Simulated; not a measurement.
**Varying the input for BaSi₂**

The reference input for the program (plane-wave DFT with PAW):

```yaml
crystal:
  lattice:
    - [4.0469979176, 0.0, 0.0]
    - [-2.0234989588, 3.5048030057, 0.0]
    - [0.0, 0.0, 5.33]
  atoms:
    - { symbol: Ba, position: [0.0, 0.0, 0.0] }
    - { symbol: Si, position: [0.3333333333, 0.6666666667, 0.432] }
    - { symbol: Si, position: [0.6666666667, 0.3333333333, 0.568] }
basis:
  ecutwfc: 420
kpoints:
  mp_grid: { grid: [6, 6, 4] }
hamiltonian:
  xc: pbe
scf:
  occupations: { method: gaussian, width: 0.1 }
output:
  forces: true
  stress: true
  eigenvalues: true
```

Command:

```bash
dft run input.yaml --threads 1 --pin off --max-ram 1331MiB --backend cpu --events-out ev --progress --plain --runs-dir out
```

The run converges in 6 SCF iterations on 24 irreducible k-points: pressure 0.85 GPa, largest force 0.217 eV/Å, no gap.

These settings were drawn at random to show what each does; none of the numbers is a converged property of the crystal. Each trial's input is given as a difference from the reference's; energies are extrapolated to zero smearing where there is one, and pressure is positive in compression. Charged cells sit in a uniform background, and their pressures hang on that convention.

Trial 1:

```diff
 basis:
-  ecutwfc: 420
+  ecutwfc: 250
 hamiltonian:
-  xc: pbe
+  xc: r2scan
```

The run converges in 6 SCF iterations on 24 irreducible k-points: pressure 1.05 GPa (unreliable at so low a cutoff), largest force 0.229 eV/Å (unreliable too), no gap. It warns that the cutoff lies under the recommended one, 500 eV for these potentials.

Trial 2:

```diff
 basis:
-  ecutwfc: 420
+  ecutwfc: 390
 kpoints:
-  mp_grid: { grid: [6, 6, 4] }
+  mp_grid: { grid: [3, 3, 2], shift: [0.84, 0.93, 0.8] }
 scf:
-  occupations: { method: gaussian, width: 0.1 }
+  occupations: { method: tetrahedron_uncorrected }
+  convergence: { dr2_threshold: "1e-13 eV" }
```

The run converges in 10 SCF iterations on 18 irreducible k-points: energy 45.6 meV per atom above the reference, pressure 0.87 GPa, largest force 0.342 eV/Å, no gap. It warns that the printed bands weren't solved further after the SCF; that the cutoff lies under the recommended one, 420 eV for these potentials; that the mesh lowers the symmetry.

Trial 3:

```diff
 scf:
-  occupations: { method: gaussian, width: 0.1 }
+  occupations: { method: gaussian, width: 0.013 }
```

The run converges in 6 SCF iterations on 24 irreducible k-points: energy 0.67 meV per atom above the reference, pressure 0.87 GPa, largest force 0.266 eV/Å, no gap.

Trial 4:

```diff
-basis:
-  ecutwfc: 420
+basis: {}
 scf:
-  occupations: { method: gaussian, width: 0.1 }
+  occupations: { method: tetrahedron }
+  max_iter: 30
+  convergence: { dr2_threshold: "1e-6 eV" }
```

The run converges in 5 SCF iterations on 24 irreducible k-points: energy 0.26 meV per atom below the reference, pressure 0.96 GPa, largest force 0.002 eV/Å, no gap. It warns that the printed bands weren't solved further after the SCF; that the SCF threshold is loose for the forces; that the SCF threshold is loose for the stress; that forces and stress under tetrahedra may miss the energy's slope.

Trial 5:

```diff
 basis:
-  ecutwfc: 420
+  ecutwfc: "8 Ha"
+  ecutrho_ratio: 10
 kpoints:
-  mp_grid: { grid: [6, 6, 4] }
+  mp_grid: { grid: [3, 3, 1] }
 hamiltonian:
-  xc: pbe
+  xc: pw92
 scf:
-  occupations: { method: gaussian, width: 0.1 }
+  occupations: { method: tetrahedron_uncorrected }
+  mixing: { algorithm: msr1, ndim: 3, preconditioner: kerker_dos }
+  max_iter: 40
```

The run converges in 7 SCF iterations on 3 irreducible k-points: pressure -6.73 GPa (unreliable at so low a cutoff), largest force 1.042 eV/Å (unreliable too), gap on the sampled k-points 0.94 eV (the reference is a metal, so it comes from the sampling or the changed settings). It warns that the printed bands weren't solved further after the SCF; that the cutoff lies under the recommended one, 420 eV for these potentials.

Trial 6:

```diff
+total_charge: -2
-basis:
-  ecutwfc: 420
+basis: {}
 scf:
-  occupations: { method: gaussian, width: 0.1 }
+  occupations: { method: gaussian, width: 0.0036 }
```

The run converges in 7 SCF iterations on 24 irreducible k-points: pressure -18.71 GPa (with the neutralising background of the charged cell), largest force 0.884 eV/Å, no gap.

Trial 7:

```diff
 scf:
-  occupations: { method: gaussian, width: 0.1 }
+  occupations: { method: fermi_dirac, width: 0.12 }
+  mixing: { algorithm: broyden, beta: 0.21 }
+  max_iter: 52
```

The run converges in 7 SCF iterations on 24 irreducible k-points: energy 1.46 meV per atom below the reference, pressure 0.84 GPa, largest force 0.221 eV/Å, no gap.

Trial 8:

```diff
 basis:
-  ecutwfc: 420
+  ecutwfc: 240
 kpoints:
-  mp_grid: { grid: [6, 6, 4] }
+  mp_grid: { grid: [2, 2, 1] }
 scf:
+  mixing: { beta: 0.062 }
+  initial_density: { chi_scale: 0, normalization: atom }
+  max_iter: 63
 output:
+  populations: true
```

The run converges in 8 SCF iterations on 2 irreducible k-points: energy 479 meV per atom above the reference, pressure -4.87 GPa (unreliable at so low a cutoff), largest force 2.319 eV/Å (unreliable too). It warns that the cutoff lies under the recommended one, 420 eV for these potentials.

Trial 9:

```diff
+total_charge: 2
 basis:
-  ecutwfc: 420
+  ecutwfc: "16 Ry"
 kpoints:
-  mp_grid: { grid: [6, 6, 4] }
+  mp_grid: { kspacing: 0.48 }
 scf:
-  occupations: { method: gaussian, width: 0.1 }
+  occupations: { method: cold, width: 0.19 }
 output:
+  dos: { projected: true }
+magnetization:
+  spin_polarized: true
```

The run converges in 11 SCF iterations on 9 irreducible k-points: pressure 24.45 GPa (with the neutralising background of the charged cell) (unreliable at so low a cutoff), largest force 2.035 eV/Å (unreliable too), no gap, cell moment 0.00 μB. It warns that the cutoff lies under the recommended one, 420 eV for these potentials; that no starting moments were given; that the state wasn't tested for a lower one.

Trial 10:

```diff
 output:
-  forces: true
-  stress: true
+  forces: false
+  stress: false
```

The run converges in 6 SCF iterations on 24 irreducible k-points: energy 0.01 meV per atom below the reference, no gap.

Trial 11 (volume scaled):

```diff
 crystal:
   lattice:
-    - [4.0469979176, 0.0, 0.0]
-    - [-2.0234989588, 3.5048030057, 0.0]
-    - [0.0, 0.0, 5.33]
+    - [3.8678628149, 0.0, 0.0]
+    - [-1.9339314075, 3.3496674561, 0.0]
+    - [0.0, 0.0, 5.0940744777]
 basis:
-  ecutwfc: 420
+  ecutwfc: 180
 kpoints:
-  mp_grid: { grid: [6, 6, 4] }
+  mp_grid: { grid: [3, 3, 1] }
 hamiltonian:
+  pseudopotentials: { kind: nc }
 scf:
-  occupations: { method: gaussian, width: 0.1 }
+  occupations: { method: methfessel_paxton, width: "0.01 Ry" }
+  eigensolver: { real_solve: false }
+  max_iter: 30
+  convergence: { dr2_threshold: "1e-6 eV" }
+magnetization:
+  spin_polarized: true
+  initial_magnetization: 3.0
```

The run converges in 16 SCF iterations on 3 irreducible k-points: pressure 3.40 GPa (unreliable at so low a cutoff), largest force 1.548 eV/Å (unreliable too), gap on the sampled k-points 1.26 eV (the reference is a metal, so it comes from the sampling or the changed settings), cell moment 0.00 μB. It warns that the cutoff lies under the recommended one, 770 eV for these potentials; that the SCF threshold is loose for the forces; that the starting moments were lost; that the state wasn't tested for a lower one; that the SCF threshold is loose for the stress.

Trial 12:

```diff
 basis:
-  ecutwfc: 420
+  ecutwfc: "38 Ry"
 kpoints:
-  mp_grid: { grid: [6, 6, 4] }
+  mp_grid: { kspacing: 0.78 }
 hamiltonian:
+  dispersion: d3bj
 scf:
+  eigensolver: { real_solve: false }
+  max_iter: 55
```

The run converges in 6 SCF iterations on 6 irreducible k-points: pressure -1.88 GPa, largest force 0.631 eV/Å, no gap.

Time and hardware: 13 timed runs behind this (inputs of 3 atoms) needed 1.5 to 5.4 s of wall time each (median 3.9 s), on one thread (processor not recorded). For example: PBE+D3(BJ) single point, 3.6 s; PBE single point (10 runs), 1.5 to 4.9 s each; r2SCAN single point, 5.4 s. Each time covers all that its run computed. The program was a development build.
